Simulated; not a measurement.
What does this script print? It uses the DFT code, driven from Python.

`berry_k2se.py`
```python
# -*- coding: utf-8 -*-
"""Change of polarisation in K2Se when one atom moves."""

import logging
import sys

import dft as az
import numpy as np

logging.basicConfig(stream=sys.stdout, format="%(name)s: %(message)s")
log = logging.getLogger("k2se")
log.setLevel(logging.INFO)

k2se = (
    az.Lattice.of((0.0, 3.838, 3.838), (3.838, 0.0, 3.838), (3.838, 3.838, 0.0))
    .atom("K", (0.25, 0.25, 0.25))
    .atom("K", (0.75, 0.75, 0.75))
    .atom("Se", (0.0, 0.0, 0.0))
)

def berry(structure):
    return (
        structure.calculation()
        .functional("LDA")
        .pseudopotentials("paw")
        .basis(470)
        .kpoints(4)
        .occupations("fixed")
        .polarization(string_points=6)
        .run()
        .polarization()
    )


vectors = np.array(k2se.lattice.vectors)
shifted = k2se.move(0, to=np.array(k2se.sites[0].position) + 0.02 * np.linalg.inv(vectors)[2])
before, after = berry(k2se), berry(shifted)
for label, p in (("as typed", before), ("shifted", after)):
    print(label, "reduced polarisation:", [round(axis.reduced, 4) for axis in p.axes], "modulo", p.modulus)
# take the change on the nearest branch, then turn it into a dipole per cell
change = np.array([b.reduced - a.reduced for a, b in zip(before.axes, after.axes)])
change -= before.modulus * np.round(change / before.modulus)
dipole = change @ vectors
print("dipole change (e A):", np.round(dipole, 4) + 0.0)
print("column of the Born charge of", k2se.sites[0].symbol, "for a shift along z:", np.round(dipole / 0.02, 2) + 0.0)
```

Output of `python berry_k2se.py`:
```text
as typed reduced polarisation: [9.0, 9.0, 9.0] modulo 1
shifted reduced polarisation: [9.0025, 9.0025, 8.9975] modulo 1
dipole change (e A): [0.     0.     0.0191]
column of the Born charge of K for a shift along z: [0.   0.   0.95]
```

Caveats:
- The starting cell is as deposited in a crystallographic database; the results hold for this polymorph, which needn't be the stable one.
- Polarisation is defined up to a quantum, so only the change along a continuous path has meaning.
- Timing: 49 s on 1 thread of Arm Neoverse V1, with other jobs on the host, peak memory 0.44 GiB.
